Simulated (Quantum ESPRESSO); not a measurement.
Runs of Quantum ESPRESSO 7.5 on TiS2. Symmetry: P-3m1, No. 164, trigonal system. Conventional cell: a = 3.412 Å, b = 3.412 Å, c = 5.695 Å, α = 90.00°, β = 90.00°, γ = 120.00°. Ti (site symmetry -3m) has 6 S at 2.43 Å as nearest neighbours. S (site symmetry 3m) has 3 Ti at 2.43 Å as nearest neighbours. 

```tsv
task	level	potentials or basis	cell	most ionic steps	forc conv thr	etot conv thr	ion dynamics	cell dynamics	gap on the mesh (eV)	pressure (GPa)	largest force (eV/Å)
relaxation of cell and atoms	PBEsol	PseudoDojo 0.4.1 SR PBEsol standard	relaxed to 0.3 kbar	40	0.0004 Ry/bohr	1e-05 Ry	bfgs	bfgs	none	0.0	-
relaxation of cell and atoms	LDA	PseudoDojo 0.4.1 SR LDA standard	relaxed to 0.3 kbar	40	0.0004 Ry/bohr	1e-05 Ry	bfgs	bfgs	none	0.0	-
band structure	AM05	PseudoDojo 0.4.1 SR PBE standard	as given	-	-	-	-	-	none	-3.1	0.34
band structure	rev-vdW-DF2	PseudoDojo 0.4.1 SR PBE standard	as given	-	-	-	-	-	none	-1.2	(a)
```

Alike in all rows: no spin polarisation; k mesh 9 × 9 × 5; cutoff (eV) 1143; smearing fermi-dirac 0.05 eV.

Task: Fill in the values left out.

Result: (a) 0.06.

Caveats: the potentials were made for another functional, which shifts forces and pressure (some runs).

A gap of «none» marks a metal or a gap under the smearing width.

Wall-clock times with 3 atoms in the input: AM05 band structure, 2.3 min; rev-vdW-DF2 band structure, 7.3 min; LDA cell relaxation, 15 min; PBEsol cell relaxation, 16 min. They ran on one thread of Arm Neoverse V1. Launch command of the longest: `OMP_NUM_THREADS=1 pw.x -in pw.in > pw.out`. Each time covers all that its run computed. The hosts were shared with other jobs, which can slow a run.
